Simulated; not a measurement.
A relaxation computed with an electronic-structure code, from input to last step.

```yaml
crystal:
  lattice:
    - [2.9121255169, 0.0, 0.0]
    - [-1.4491452105, 2.5361182384, 0.0]
    - [-0.1509607032, -1.4046211082, 24.5740906751]
  atoms:
    - { symbol: Co, position: [0.372955, 0.746801, 0.124797] }
    - { symbol: Co, position: [0.628536, 0.253555, 0.875132] }
    - { symbol: Co, position: [0.876183, 0.753055, 0.62497] }
    - { symbol: Co, position: [0.12078, 0.244931, 0.375092] }
    - { symbol: Pt, position: [0.012225, 0.011626, 0.999969] }
    - { symbol: Pt, position: [0.25282, 0.503891, 0.75006] }
    - { symbol: Pt, position: [0.499331, 0.999383, 0.499967] }
    - { symbol: Pt, position: [0.736627, 0.48622, 0.250011] }
    - { symbol: O, position: [0.768085, 0.540998, 0.33096] }
    - { symbol: O, position: [0.03622, 0.058231, 0.080666] }
    - { symbol: O, position: [0.277334, 0.550958, 0.831008] }
    - { symbol: O, position: [0.524097, 0.048717, 0.580788] }
    - { symbol: O, position: [0.981063, 0.957807, 0.919193] }
    - { symbol: O, position: [0.228455, 0.457174, 0.669162] }
    - { symbol: O, position: [0.473925, 0.949681, 0.419172] }
    - { symbol: O, position: [0.711366, 0.43697, 0.169052] }
basis:
  ecutwfc: 420
kpoints:
  mp_grid: { grid: [6, 6, 1] }
hamiltonian:
  xc: pbe
scf:
  occupations: { method: gaussian, width: 0.1 }
  lower_state_search: "off"
output:
  forces: true
  stress: true
  eigenvalues: true
relax:
  adjacent_minimum: "off"
  f_tol: 0.04
  max_steps: 70
  cell: { stress_tol: 0.4 }
```

```bash
dft run input.yaml --threads 4 --pin off --max-ram 10240MiB --backend cpu --events-out ev --progress --plain --runs-dir out
```

Theory: DFT PBE, scalar-relativistic, plane waves, PAW.

Of 7 frames 6 are shown, positions in Å and forces in eV/Å; the SCF threshold varies from step to step. Steps run on the plane waves of an earlier cell, with a Pulay correction in the pressure. The basis is chosen afresh for the last frame, the zero of the energies, and at times for earlier ones too; energy and pressure step there, also at an unchanged geometry. Here that happened at step 5 (2 meV/atom, -0.3 GPa); the frames before carry an error of that size. Spin polarisation was left out; whether the Co atoms would carry moments isn't shown by this run.

```xyz
16
Lattice="2.9121 0.0000 0.0000 -1.4491 2.5361 0.0000 -0.1510 -1.4046 24.5741" Properties=species:S:1:pos:R:3:forces:R:3 pbc="T T T" step=1 free_energy_over_end_meV_per_atom=86.59 pressure_GPa=-15.31
Co   -0.0150    1.7187    3.0668    0.0208    0.0251    0.0439
Co    1.3308   -0.5862   21.5056    0.0035    0.0201   -0.0273
Co    1.3659    1.0320   15.3581    0.0053   -0.0010    0.0081
Co   -0.0598    0.0943    9.2175    0.0087    0.0265   -0.0219
Pt   -0.1322   -1.3751   24.5733   -0.0355   -0.0609   -0.0223
Pt   -0.1072    0.2244   18.4320    0.0014    0.0054    0.0121
Pt   -0.0696    1.8323   12.2862   -0.0046   -0.0035    0.0136
Pt    1.4028    0.8819    6.1438    0.0373    0.0533   -0.0086
O     1.4028    0.9072    8.1330   -0.0533    0.1557    1.7412
O     0.0089    0.0344    1.9823   -0.1692   -0.0127    1.8318
O    -0.1162    0.2300   20.4213   -0.0392    0.1876    1.7447
O     1.3680   -0.6922   14.2723   -0.0358    0.2043    1.7954
O     1.3302    1.1380   22.5883    0.0596   -0.1680   -1.7859
O    -0.0982    0.2195   16.4440    0.0346   -0.2118   -1.7723
O    -0.0594    1.8197   10.3008    0.0201   -0.2170   -1.7796
O     1.4128    0.8708    4.1543    0.1464   -0.0030   -1.7727
16
Lattice="2.8726 -0.0011 0.0060 -1.4304 2.4986 -0.0131 -0.0978 -1.4819 24.1330" Properties=species:S:1:pos:R:3:forces:R:3 pbc="T T T" step=2 free_energy_over_end_meV_per_atom=21.52 pressure_GPa=-6.74
Co   -0.0089    1.6847    3.0077    0.0140    0.0221    0.0152
Co    1.3572   -0.6639   21.1175    0.0140    0.0324   -0.0082
Co    1.3795    0.9502   15.0784    0.0058   -0.0036    0.0005
Co   -0.0403    0.0580    9.0481   -0.0050    0.0035   -0.0067
Pt   -0.0930   -1.4744   24.1328    0.0297    0.0511   -0.0146
Pt   -0.0672    0.1457   18.0950   -0.0021   -0.0056    0.0073
Pt   -0.0454    1.7532   12.0562    0.0042    0.0035    0.0025
Pt    1.4098    0.8674    6.0313   -0.0322   -0.0477    0.0034
O     1.4023    0.8674    8.0160   -0.0157    0.2108    1.1884
O     0.0058    0.0195    1.9822   -0.1758   -0.0381    1.2271
O    -0.0712    0.1489   20.0794   -0.0492    0.1675    1.1922
O     1.3815   -0.7384   14.0527   -0.0485    0.1883    1.2138
O     1.3561    1.0246   22.1420    0.0226   -0.2206   -1.1984
O    -0.0640    0.1408   16.1112    0.0423   -0.1861   -1.2076
O    -0.0409    1.7470   10.0728    0.0332   -0.1936   -1.2021
O     1.4082    0.8536    4.0472    0.1628    0.0163   -1.2128
16
Lattice="2.8560 -0.0034 0.0083 -1.4242 2.4767 -0.0183 -0.0762 -1.5074 23.8862" Properties=species:S:1:pos:R:3:forces:R:3 pbc="T T T" step=3 free_energy_over_end_meV_per_atom=-2.02 pressure_GPa=-0.91
Co   -0.0068    1.6671    2.9752    0.0002    0.0006    0.0003
Co    1.3638   -0.6992   20.9010   -0.0005   -0.0008   -0.0005
Co    1.3834    0.9132   14.9225    0.0000   -0.0004    0.0002
Co   -0.0290    0.0507    8.9538    0.0006    0.0013    0.0000
Pt   -0.0753   -1.5061   23.8862   -0.0004   -0.0004   -0.0002
Pt   -0.0545    0.1087   17.9076    0.0004    0.0004    0.0001
Pt   -0.0349    1.7204   11.9290   -0.0004   -0.0007    0.0000
Pt    1.4099    0.8569    5.9687    0.0005    0.0009    0.0000
O     1.4031    0.8684    7.9793    0.0002    0.0033    0.0049
O    -0.0063    0.0120    2.0106   -0.0024   -0.0013    0.0047
O    -0.0602    0.1219   19.9182   -0.0010    0.0010    0.0052
O     1.3835   -0.7425   13.9579   -0.0003    0.0025    0.0048
O     1.3635    0.9563   21.8656   -0.0002   -0.0033   -0.0044
O    -0.0486    0.0956   15.8970    0.0001   -0.0029   -0.0052
O    -0.0292    1.7064    9.9184    0.0008   -0.0014   -0.0050
O     1.4169    0.8455    3.9580    0.0023    0.0013   -0.0049
16
Lattice="2.8536 -0.0037 0.0084 -1.4233 2.4738 -0.0182 -0.0754 -1.5052 23.8523" Properties=species:S:1:pos:R:3:forces:R:3 pbc="T T T" step=4 free_energy_over_end_meV_per_atom=-2.28 pressure_GPa=-0.04
Co   -0.0068    1.6656    2.9710   -0.0001    0.0001   -0.0003
Co    1.3620   -0.7003   20.8714   -0.0001   -0.0002    0.0002
Co    1.3823    0.9115   14.9014    0.0000   -0.0002   -0.0001
Co   -0.0277    0.0529    8.9411    0.0000    0.0001    0.0002
Pt   -0.0754   -1.5052   23.8523    0.0008    0.0015    0.0000
Pt   -0.0546    0.1075   17.8822    0.0001   -0.0002    0.0000
Pt   -0.0343    1.7191   11.9121    0.0000   -0.0001    0.0000
Pt    1.4097    0.8576    5.9602   -0.0008   -0.0010    0.0000
O     1.4031    0.8696    7.9684    0.0010   -0.0007   -0.0052
O    -0.0064    0.0122    2.0082    0.0009   -0.0009   -0.0053
O    -0.0608    0.1201   19.8903    0.0002   -0.0018   -0.0052
O     1.3828   -0.7419   13.9385    0.0005   -0.0015   -0.0053
O     1.3615    0.9530   21.8343   -0.0010    0.0005    0.0053
O    -0.0484    0.0948   15.8741   -0.0005    0.0016    0.0052
O    -0.0282    1.7063    9.9040   -0.0002    0.0020    0.0052
O     1.4160    0.8453    3.9521   -0.0008    0.0007    0.0053
16
Lattice="2.8536 -0.0037 0.0084 -1.4233 2.4738 -0.0182 -0.0754 -1.5052 23.8523" Properties=species:S:1:pos:R:3:forces:R:3 pbc="T T T" step=5 free_energy_over_end_meV_per_atom=0.02 pressure_GPa=-0.37
Co   -0.0068    1.6656    2.9710   -0.0001    0.0001   -0.0003
Co    1.3620   -0.7003   20.8714   -0.0001   -0.0002    0.0002
Co    1.3823    0.9115   14.9014    0.0000   -0.0002   -0.0001
Co   -0.0277    0.0529    8.9411    0.0000    0.0001    0.0002
Pt   -0.0754   -1.5052   23.8523    0.0008    0.0015    0.0000
Pt   -0.0546    0.1075   17.8822    0.0001   -0.0002    0.0000
Pt   -0.0343    1.7191   11.9121    0.0000   -0.0001    0.0000
Pt    1.4097    0.8576    5.9602   -0.0008   -0.0010    0.0000
O     1.4031    0.8696    7.9684    0.0010   -0.0008   -0.0063
O    -0.0064    0.0122    2.0082    0.0009   -0.0009   -0.0063
O    -0.0608    0.1201   19.8903    0.0002   -0.0019   -0.0063
O     1.3828   -0.7419   13.9385    0.0005   -0.0016   -0.0064
O     1.3615    0.9530   21.8343   -0.0011    0.0006    0.0063
O    -0.0484    0.0948   15.8741   -0.0006    0.0017    0.0063
O    -0.0282    1.7063    9.9040   -0.0002    0.0021    0.0063
O     1.4160    0.8453    3.9521   -0.0008    0.0008    0.0063
16
Lattice="2.8517 -0.0039 0.0086 -1.4224 2.4719 -0.0187 -0.0734 -1.5076 23.8479" Properties=species:S:1:pos:R:3:forces:R:3 pbc="T T T" step=7 free_energy_over_end_meV_per_atom=0.00 pressure_GPa=-0.01
Co   -0.0066    1.6640    2.9702    0.0000    0.0000    0.0000
Co    1.3625   -0.7035   20.8676   -0.0001   -0.0001    0.0000
Co    1.3825    0.9083   14.8985    0.0000    0.0000    0.0000
Co   -0.0267    0.0521    8.9394    0.0000    0.0001    0.0000
Pt   -0.0734   -1.5076   23.8479    0.0000   -0.0001    0.0000
Pt   -0.0534    0.1043   17.8788    0.0000    0.0000    0.0000
Pt   -0.0333    1.7161   11.9096    0.0000    0.0000    0.0000
Pt    1.4092    0.8561    5.9591    0.0000    0.0001    0.0000
O     1.4032    0.8678    7.9663    0.0000   -0.0001    0.0002
O    -0.0060    0.0117    2.0072    0.0001    0.0000    0.0002
O    -0.0593    0.1161   19.8859    0.0000   -0.0001    0.0002
O     1.3832   -0.7440   13.9355    0.0000   -0.0001    0.0002
O     1.3619    0.9487   21.8306    0.0000    0.0001   -0.0002
O    -0.0474    0.0926   15.8716    0.0000    0.0000   -0.0002
O    -0.0273    1.7044    9.9024    0.0000    0.0001   -0.0002
O     1.4152    0.8444    3.9519   -0.0001    0.0000   -0.0002
```

The run took 87 s on 4 threads of AMD EPYC 7R43 64-Core Processor (Zen 3), on a shared host, peak memory 0.95 GiB.

The k mesh is coarse. Spin–orbit coupling is left out, which can shift energies with elements as heavy as these.